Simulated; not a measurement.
Runs of the program on EuGe3Ir. The structure is tetragonal, space group I4mm (No. 107). Conventional cell: a = 4.472 Å, b = 4.472 Å, c = 10.135 Å, α = 90.00°, β = 90.00°, γ = 90.00°. Ir (site symmetry 4mm) has 5 Ge at 2.40 to 2.47 Å as nearest neighbours. Eu (site symmetry 4mm) has 12 Ge at 3.28 to 3.42 Å and 5 Ir at 3.52 Å as nearest neighbours. Ge (site symmetry 4mm) has 1 Ir at 2.40 Å as nearest neighbours. Around Ge (site symmetry 2mm) lie 2 Ir at 2.47 Å and 2 Ge at 2.77 Å. The cell is a database's computed one.

```csv
spin,k mesh,gap on the mesh (eV),pressure (GPa),moment (μB),largest force (eV/Å)
"non-collinear, random start",6 × 6 × 6,none,-0.5,6.78,0.18
off,8 × 8 × 8,none,-2.8,-,(a)
"collinear, random start",8 × 8 × 8,none,-0.4,6.75,0.15
"collinear, ferrimagnetic start",8 × 8 × 8,none,-0.4,6.75,0.15
"collinear, ferromagnetic start",8 × 8 × 8,none,-0.4,6.75,0.15
"collinear, antiferromagnetic start",8 × 8 × 8,none,-0.4,6.75,0.15
```

Alike in all rows: task single point; level PBE; potentials or basis built-in PAW; cell as given; cutoff (eV) 420; smearing fermi-dirac 0.05 eV.

Problem. Estimate the missing entries.

Solution. (a) 0.30.

Caveats: without U or exact exchange the f levels are misplaced, which can close gaps and shift moments and volumes.

A k mesh can miss the band edges, and the runs leave out spin-orbit coupling on Eu, Ge, Ir.

A gap of «none» marks a metal or a gap under the smearing width.

Run times: 6 timed runs behind this (PBE single point; inputs of 5 atoms) needed 14 to 37 s of wall time each (median 16 s), on 2 threads of AMD EPYC 9R45 (Zen 5). Launch command: `dft run input.yaml --threads 2 --pin off --max-ram 5632MiB --backend cpu --events-out ev --progress --plain --runs-dir out`. The hosts were shared, so the times are rough. The program was a development build.
